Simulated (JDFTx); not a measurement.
**TiRh under changes of volume**

One of the cells (15.116 Å³/atom); the others are scaled copies at fixed shape and fractional positions:

```
CELL_PARAMETERS angstrom
3.11520 0.00000 0.00000
0.00000 3.11520 0.00000
0.00000 0.00000 3.11520
ATOMIC_POSITIONS crystal
Rh 0.00000 0.00000 0.00000
Ti 0.50000 0.50000 0.50000
```

The cell comes from a database or a generator and needn't be the stable form of this composition.

- Program: JDFTx 1.7.0 (patched build)
- Functional: PBE
- Potentials or basis: PseudoDojo-SR-PBE-0.5-standard
- Cutoff: 1197 eV
- Density cutoff: 9578 eV
- k mesh: 9 × 9 × 9
- Occupations: fermi-dirac, width 0.05 eV
- Spin: no spin polarisation

```tsv
volume (Å³/atom)	energy over the lowest point (meV/atom)	pressure (GPa)
14.209	31.26	12.4
14.511	12.45	7.5
14.813	2.32	3.2
15.116	0.00	-0.7
15.418	?	?
15.720	15.60	-7.4
16.023	32.14	-10.2
```

Problem. What does the run at 15.418 Å³/atom give?

Solution. Energy over the lowest point 4.67 meV/atom; pressure -4.2 GPa.

Worked out: A Birch-Murnaghan fit of order 3 (a polynomial in V^(-2/3)) to the other rows has its minimum at 15.06 Å³/atom with B0 = V·E''(V) = 188 GPa and B' = 4.5. It gives 4.68 meV/atom at 15.418 Å³/atom, against the run's 4.67, and -dE/dV = -4.2 GPa, against -4.2.

Energies are extrapolated to zero smearing.

Cost: 7 timed runs behind this (PBE equation of state; inputs of 2 atoms) took 71 s to 1.7 min of wall time each (median 81 s), on one thread of Arm Neoverse V2. Launch command: `jdftx -c 1 -i TiRh.in -o TiRh.out`. The hosts were shared with other jobs.
